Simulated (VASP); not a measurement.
# Settings for BP: self-consistent run

BP, P1 (no. 1), 2 atoms in the cell. PBE; PAW potentials P, B (PBE set). VASP 6.6.1. The atoms are moved at random off their ideal places.

Wanted: energy within 1 meV/atom; forces within 0.005 eV/Å; pressure within 0.1 GPa.

POSCAR:
```
BP
1.0
    0.0000000000      2.2690000000      2.2690000000
    2.2690000000      0.0000000000      2.2690000000
    2.2690000000      2.2690000000      0.0000000000
P B
1 1
Direct
    0.7497330000      0.7512330000      0.7511170000
   -0.0013250000      0.0037340000     -0.0059610000
```

## FFT grids and symmetry tolerance typed by hand

| FFT grids and symmetry tolerance typed by hand | Energy less reference (meV/atom) | Forces, largest deviation (eV/Å) | Pressure (GPa) | SCF iterations | Time (s) |
|---|---|---|---|---|---|
| default | 0.0 | 0.0000 | 0.95 | 13 | 36 |
| NGX, NGY, NGZ = 32, 32, 32 | 0.0 | 0.0000 | 0.95 | 13 | 67 |
| NGX, NGY, NGZ = 20, 20, 20 | 0.0 | 0.0000 | 0.95 | 13 | 30 |
| NGX, NGY, NGZ = 16, 16, 16 | 0.0 | 0.0000 | 0.95 | 13 | 14 |
| NGX, NGY, NGZ = 14, 14, 14 | -0.3 | 0.0001 | 0.97 | 13 | 13 |
| NGXF, NGYF, NGZF = 36, 36, 36 | 0.0 | 0.0001 | 0.95 | 13 | 31 |
| NGXF, NGYF, NGZF = 72, 72, 72 | 0.0 | 0.0000 | 0.95 | 13 | 28 |
| SYMPREC = 0.001 | 0.0 | 0.0000 | 0.95 | 13 | 28 |
| SYMPREC = 1e-08 | 0.0 | 0.0000 | 0.95 | 13 | 31 |
| EWALD_CUTOFF = 2.0 | -396.0 | 0.0668 | -17.77 | 13 | 31 |
| EWALD_CUTOFF = 8.0 | 0.0 | 0.0000 | 0.95 | 13 | 34 |

Chosen: NGX, NGY, NGZ = 14, 14, 14, the fastest of those that stay within half of the tolerance.

## The input

INCAR:
```
SYSTEM = BP
  PREC = Accurate
  ENCUT = 520
  EDIFF = 1E-7
  ISMEAR = 0
  SIGMA = 0.02
  LREAL = .FALSE.
  LASPH = .TRUE.
  ALGO = Normal
  NELM = 100
  ISIF = 2
  LWAVE = .FALSE.
  LCHARG = .FALSE.
  NGX = 14
  NGY = 14
  NGZ = 14
```

KPOINTS:
```
k-points
0
Gamma
  8 8 8
```

Commands:
```
cat potpaw_PBE.64/P/POTCAR potpaw_PBE.64/B/POTCAR > POTCAR
mpirun -np 1 vasp_std > vasp.out
```

The chosen input took VASP 6.6.1 13 s on 1 core (Intel Xeon Platinum 8259CL @ 2.50GHz (Skylake/Cascade Lake)), a shared host.

## An input that fails: an FFT grid typed too coarse

It runs to its end, but against the unchanged starting input it is off by 23.8 meV/atom in the energy, 0.0063 eV/Å in the forces, 1.33 GPa in the pressure.

Changes against the starting input:
```
+ NGX = 10
+ NGY = 10
+ NGZ = 10
```
